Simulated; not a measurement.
Runs of the program on CrB2. Symmetry: P6/mmm, No. 191, hexagonal system. Conventional cell: a = 2.970 Å, b = 2.970 Å, c = 3.070 Å, α = 90.00°, β = 90.00°, γ = 120.00°. Cr (site symmetry 6/mmm) is surrounded by 12 B at 2.30 Å. B (site symmetry -6m2) has 3 B at 1.71 Å as nearest neighbours.

```tsv
level	U	gap on the mesh (eV)	pressure (GPa)	moment (μB)
PBEsol	-	none	-11.4	(a)
PBEsol+U	Cr d U = 8 eV	none	36.1	3.25
PBEsol+U	Cr d U = 4 eV	none	11.6	2.56
PBEsol+U	Cr d U = 6 eV	none	25.1	2.99
PBEsol+U	Cr d U = 2 eV	none	(c)	(b)
```

Alike in all rows: task density of states; potentials or basis all-electron LAPW, scalar-relativistic; spin collinear, ferromagnetic start; cell as given; k mesh 10 × 10 × 9; cutoff (eV) 295; smearing fermi-dirac 0.05 eV; basis error allowed 0.002 eV/atom.

Problem. Fill in the values left out.

Solution. (a) 1.15; (b) 2.15; (c) 0.9.

Caveats: a cell with one magnetic atom can't hold antiferromagnetic order, which such compounds often take; the magnetic state may not be the lowest (some runs); U is the effective U less J, on atomic orbitals that reach past the spheres (some runs); the U is typed as a test and isn't derived for this compound (some runs); the pressure on the cell as given is tens of GPa (some runs).

A gap of «none» marks a metal or a gap under the smearing width.

Cost: 5 timed runs behind this (inputs of 3 atoms) took 6.6 s to 1.9 min of wall time each (median 70 s), on 4 threads of AMD EPYC 7R43 (Zen 3). Launch command: `dft run input.yaml --threads 4 --pin off --max-ram 12288MiB --backend cpu --events-out ev --progress --plain --runs-dir out`. The hosts were shared, so the times are rough. The program was a development build.
